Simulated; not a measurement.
**TiSe: a phonon run**

Wanted: a converged phonon run for TiSe, and a check of what comes out. The structure is shown as the input types it.

Method: Kohn-Sham DFT, with the functional, basis and potentials that each input names.

1 further run of the same task is left out (it didn't finish). Runs told in other sessions of the task aren't counted.

## Step 1: The starting structure

Symmetry: P6_3/mmc, No. 194, hexagonal system. The conventional cell has a = 3.329 Å, b = 3.329 Å, c = 6.674 Å, α = 90.00°, β = 90.00°, γ = 120.00°. Ti (site symmetry -3m) is surrounded by 6 Se at 2.55 Å. Se (site symmetry -6m2) is surrounded by 6 Ti at 2.55 Å.

Structure file:

```cif
data_structure
_symmetry_space_group_name_H-M 'P 1'
_symmetry_Int_Tables_number 1
_cell_length_a 3.3288
_cell_length_b 3.3288
_cell_length_c 6.6743
_cell_angle_alpha 90.000
_cell_angle_beta 90.000
_cell_angle_gamma 120.000
_cell_volume 64.05
loop_
_atom_site_label
_atom_site_type_symbol
_atom_site_fract_x
_atom_site_fract_y
_atom_site_fract_z
_atom_site_occupancy
Ti1 Ti 0.00000 0.00000 0.00000 1
Ti2 Ti 0.00000 0.00000 0.50000 1
Se1 Se 0.33333 0.66667 0.25000 1
Se2 Se 0.66667 0.33333 0.75000 1
```

## Step 2: The run

Input file input.yaml:

```yaml
crystal:
  lattice:
    - [3.32883741222, 0.0, 0.0]
    - [-1.66441870611, 2.88285776405, 0.0]
    - [0.0, 0.0, 6.67430229672]
  atoms:
    - { symbol: Ti, position: [0.0, 0.0, 0.0] }
    - { symbol: Ti, position: [0.0, 0.0, 0.5] }
    - { symbol: Se, position: [0.333333333333, 0.666666666667, 0.25] }
    - { symbol: Se, position: [0.666666666667, 0.333333333333, 0.75] }
kpoints:
  mp_grid: { grid: [10, 10, 6] }
scf:
  occupations: { method: fermi_dirac, width: 0.08 }
  max_iter: 100
hamiltonian:
  xc: pbesol
  pseudopotentials: { kind: paw }
  hubbard: { sites: [{ species: Ti, l: d, u_eff: -5.0 }] }
phonons:
  supercell: [1, 1, 1]
```

Command:

```bash
$ dft run input.yaml --threads 1 --pin off --max-ram 3072MiB --backend cpu --events-out ev --progress --plain --runs-dir out
```

**Question.** How will this run end, and is anything wrong with its input?

This run ends as converged. That alone doesn't make the input a sound one.

In the input, hamiltonian.hubbard.sites is [{species: Ti, l: d, u_eff: -5.0}]. The U is negative: it rewards fractional occupations of the shell, where a positive U penalises them, and shifts its filled levels up and its empty ones down.

Run again and compare: delete hamiltonian.hubbard.sites.

Time and hardware: of two timed runs behind this, the shorter took 98 s of wall time and the longer 1.8 min, on one thread of Arm Neoverse V2. Of these: PBEsol phonon run, 98 s. The hosts were shared, and the program was a development build.
